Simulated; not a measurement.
Crystal: LaGe2Pd2.

```
CELL_PARAMETERS angstrom
-2.19478 2.19478 5.05204
2.19478 -2.19478 5.05204
2.19478 2.19478 -5.05204
ATOMIC_POSITIONS crystal
La 0.00000 0.00000 0.00000
Pd 0.75000 0.25000 0.50000
Pd 0.25000 0.75000 0.50000
Ge 0.37587 0.37587 0.00000
Ge 0.62413 0.62413 0.00000
```

The cell is a database's computed one.

```yaml
Program: an electronic-structure code
Task: relaxation of cell and atoms
Functional: LDA
Potentials_or_basis: built-in PAW
Cutoff: "420 eV (not typed: the program's choice for these potentials)"
k_mesh: 9 × 9 × 9
Occupations: fermi-dirac, width 0.05 eV
Spin: no spin polarisation
```

At the start: volume 19.47 Å³/atom.

Task: How do energy, volume and symmetry change on relaxing?

Result: It ends after 5 steps and the volume is 18.48 Å³/atom (-5.1 %); space group I4/mmm (No. 139, to 0.05 Å).

The path:
```csv
step,energy change (eV),largest force (eV/Å),volume (Å³)
1,0.0000,0.2767,97.34
2,-0.0781,0.1265,90.13
3,-0.1012,0.0236,92.62
4,-0.1015,0.0064,92.39
5,-0.1007,0.0065,92.39
```

Final structure:
```yaml
crystal:
  lattice:
    - [-2.15159, 2.15159, 4.98954]
    - [2.15159, -2.15159, 4.98954]
    - [2.15159, 2.15159, -4.98954]
  atoms:
    - { symbol: La, position: [0.00000, 0.00000, 0.00000] }
    - { symbol: Pd, position: [0.75000, 0.25000, 0.50000] }
    - { symbol: Pd, position: [0.25000, 0.75000, 0.50000] }
    - { symbol: Ge, position: [0.37603, 0.37603, 0.00000] }
    - { symbol: Ge, position: [0.62397, 0.62397, 0.00000] }
```

Caveat: the plane-wave basis is chosen anew once the cell has moved, so the energies of steps on either side of that aren't comparable; the PAW data sets come from PBE, with cores solved anew for the run's functional, which leaves a small shift of forces and pressure.

The LDA cell relaxation behind this (5 atoms in its input) took 47 s (wall time) on 2 threads of Arm Neoverse V2, with a peak memory of 0.58 GiB. Launch command: `dft run input.yaml --threads 2 --pin off --max-ram 5632MiB --backend cpu --events-out ev --progress --plain --runs-dir out`. The host was shared, so the time is rough. The program was a development build.
